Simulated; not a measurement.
Runs of the program on SiO2. It takes space group P3_221 (No. 154, trigonal). Conventional cell: a = 4.917 Å, b = 4.917 Å, c = 5.432 Å, α = 90.00°, β = 90.00°, γ = 120.00°. Around Si (site symmetry 2) lie 4 O at 1.61 to 1.62 Å. O (site symmetry 1) is surrounded by 2 Si at 1.61 to 1.62 Å. The cell comes from a database or a generator and needn't be the stable form of this composition.

```tsv
task	level	cell	smearing	points for each segment of the path	gap on the mesh (eV)	pressure (GPa)	relaxed volume (Å³/atom)	largest force (eV/Å)
relaxation of cell and atoms	PBE	relaxed	fermi-dirac 0.05 eV	-	5.68	0.0	(a)	-
single point	PBE	as given	gaussian 0.011 eV	-	5.95	5.6	-	0.28
relaxation of cell and atoms	PBE+D3(BJ)	relaxed	fermi-dirac 0.05 eV	-	5.83	0.0	12.63	0.01
band structure	PBE	as given	fermi-dirac 0.05 eV	10	5.95	5.6	-	0.28
```

Alike in all rows: potentials or basis built-in PAW; no spin polarisation; k mesh 6 × 6 × 5; cutoff (eV) 420.

**Question.** Estimate the missing entries.

**Answer.** (a) 13.36.

Caveats: odd divisions of the mesh miss points on the zone boundary, where band edges often lie, so the gap on the mesh can be too wide (some runs); the plane-wave basis is chosen anew once the cell has moved, so the energies of steps on either side of that aren't comparable (some runs).

A k mesh can miss the band edges.

Wall times with 9 atoms in the input: PBE single point, 4.2 s; PBE+D3(BJ) cell relaxation, 7.9 s; PBE band structure, 12 s; PBE cell relaxation, 36 s. They ran on 4 threads of Arm Neoverse V1 or Intel Xeon 6975P-C (Granite Rapids). Each time covers all that its run computed. The hosts were shared, so the times are rough. The program was a development build.
